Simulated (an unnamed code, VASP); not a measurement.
## One calculation of CaF2, two programs

```
CELL_PARAMETERS angstrom
3.67303 0.00000 0.00000
0.00000 3.67303 0.00000
0.00000 0.00000 2.96118
ATOMIC_POSITIONS crystal
Ca 0.00000 0.00000 0.50000
F 0.50000 0.00000 0.00000
F 0.00000 0.50000 0.00000
```

Change from the starting cell: volume scaled by 0.94.

Alike in both runs: task single point; functional PBE; k mesh 7 × 7 × 9; occupations fermi-dirac, width 0.05 eV; no spin polarisation.

|  | VASP | unnamed code |
| --- | --- | --- |
| version | VASP 6.6.1 | unnamed code |
| potentials or method | VASP PAW PBE potentials, release 64 (Ca_sv, F) | unnamed-code PAW |
| plane-wave cutoff (eV) | 520 | 420 |
| valence electrons in the cell | 24 | 24 |

The unnamed code gave:

| Quantity | Value |
| --- | --- |
| gap on the k mesh at the Fermi level (eV) | 5.22 |
| least direct gap on the mesh (eV) | 5.79 |
| pressure (GPa) | 5.1 |
| largest component of the traceless stress (GPa) | 0.25 |

Q: What did VASP give for the same quantities?

A: gap on the k mesh at the Fermi level (eV): 5.21; least direct gap on the mesh (eV): 5.77; pressure (GPa): 5.4; largest component of the traceless stress (GPa): 0.42.

With one functional, cell and mesh, what is left measures potentials, basis and numerics.

Caveats: an odd mesh through Γ misses points on the zone boundary, where band edges often lie (VASP); odd divisions of the mesh miss points on the zone boundary, where band edges often lie, so the gap on the mesh can be too wide (unnamed code); the pressure holds a Pulay correction of +0.6 GPa for the finite cutoff (unnamed code).

Cost of the runs:

- unnamed code: 0.89 s of wall time on 2 threads of an Intel Xeon 6975P-C (Granite Rapids), started by `dft run input.yaml --threads 2 --pin off --max-ram 5120MiB --backend cpu --events-out ev --progress --plain --runs-dir out`.

Each run was timed once on a host shared with other jobs, which can slow it. A run may also have computed things that aren't shown. The unnamed code was a development build. These times show the scale of the cost.
